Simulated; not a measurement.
Input and command of a calculation (plane waves; scalar-relativistic PAW potentials unless the input names others):

```yaml
crystal:
  lattice:
    - [0.0, 3.2143926808, 3.2143926808]
    - [3.2143926808, 0.0, 3.2143926808]
    - [3.2143926808, 3.2143926808, 0.0]
  atoms:
    - { symbol: Ba, position: [0.0, 0.0, 0.0] }
    - { symbol: S, position: [0.5, 0.5, 0.5] }
basis:
  ecutwfc: 420
kpoints:
  mp_grid: { grid: [8, 7, 9] }
hamiltonian:
  xc: lda
scf:
  occupations: { method: gaussian, width: 0.02 }
  max_iter: 50
output:
  forces: true
  eigenvalues: true
  stress: true
```

```bash
dft run input.yaml --threads 1 --pin off --max-ram 2560MiB --backend cpu --events-out ev --progress --plain --runs-dir out
```

Abridged log:
```
Warning: crystal.symmetry: narrowed to the stabiliser of the k-point mesh — unitary ops 48 → 2; excluded 46 operations that carry a point of the 8×7×9 mesh (shift [0, 0, 0]) off the mesh (the run samples exactly the mesh kpoints.mp_grid names, as under crystal.symmetry.detect: false, and its converged state has the mesh's symmetry, not the crystal's; ε∞, the Born charges and the force constants of a linear response (`dielectric:` by the response, `phonons.method: dfpt`) are averaged over those of the crystal's operations that the state keeps within a tolerance, where `mesh_tensors`, `unaverage ...
Basis set: ecut = 420 eV, 1291 PW (Γ)
Bands: 12, of which v1, the nominal top of the filled ones, is band 8 counted from 1 (7 counted from 0)
Symmetry: 2 space group operations
k-points: 253 of 504
SCF iter   1: F=—  HF=-6653.418047 eV  |F-HF|=—  |Δ(HF+E_count)|=         —  Δρ=5.34e-3  dr2=3.26e-2  ethr=1.77e-3  ⟨swp⟩=10.3  Hψ=26539  notcnv=0
SCF iter   2: F=—  HF=-6653.409502 eV  |F-HF|=—  |Δ(HF+E_count)|=   8.54e-3  Δρ=2.70e-3  dr2=4.53e-3  ethr=2.04e-4  ⟨swp⟩=3.0  Hψ=7873  notcnv=0
SCF iter   3: F=—  HF=-6653.408179 eV  |F-HF|=—  |Δ(HF+E_count)|=   1.32e-3  Δρ=1.17e-3  dr2=6.22e-4  ethr=2.83e-5  ⟨swp⟩=2.9  Hψ=5473  notcnv=0
SCF iter   4: F=—  HF=-6653.408032 eV  |F-HF|=—  |Δ(HF+E_count)|=   1.47e-4  Δρ=2.35e-4  dr2=1.82e-5  ethr=3.89e-6  ⟨swp⟩=1.0  Hψ=3036  notcnv=0
SCF iter   5: F=—  HF=-6653.408028 eV  |F-HF|=—  |Δ(HF+E_count)|=   4.29e-6  Δρ=3.21e-5  dr2=3.51e-7  ethr=1.14e-7  ⟨swp⟩=2.1  Hψ=4277  notcnv=0
SCF iter   6: F=-6653.408028 eV  HF=-6653.408028 eV  |F-HF|=2.29e-8  |Δ(HF+E_count)|=   3.61e-8  Δρ=4.98e-6  dr2=3.19e-8  ethr=6.25e-10  ⟨swp⟩=6.0  Hψ=16626  notcnv=0
SCF 1 converged in 6 iterations: F = -6653.408028 eV  dr2 = 3.19e-8
SCF converged after 6 iterations
Free energy (F): -6653.408028 eV
Harris-Foulkes:  -6653.408028 eV  (|F-HF|=2.29e-8)
Internal energy: -6653.408028 eV  (E = F + TS)
E sigma→0 (E₀):  -6653.408028 eV
Fermi energy:    6.396930 eV
--- Forces (eV/Å), atoms counted from 1 ---
  atom   1  Ba     0.00000000     0.00000000     0.00000000
  atom   2  S      0.00000000     0.00000000     0.00000000
--- Stress (GPa, compression-positive) ---
       -3.198606       0.000044       0.000157
        0.000044      -3.198708       0.000030
        0.000157       0.000030      -3.198531
  P = ⅓ Tr σ = -3.1986 GPa (-31.986 kbar)
```

One setting here is unusual or wrong in general: a mesh that breaks the symmetry (kpoints.mp_grid.grid: [8, 8, 8] → [8, 7, 9]). For this cell it did little harm to the result: the run converged in 6 SCF iterations (reference: 6) with an energy at zero smearing within 0.01 meV/atom of the reference's, pressure -3.20 GPa, largest force 0.000 eV/Å, gap on the mesh 2.09 eV. The program drops the symmetry operations that the mesh breaks, which leaves more k-points to solve, 253 here. A reference run from the same start on usual settings converged with pressure -3.20 GPa, largest force 0.000 eV/Å, gap on the mesh 2.04 eV.

It took 11 s on 1 thread of Arm Neoverse V2, on a shared host, peak memory 0.44 GiB.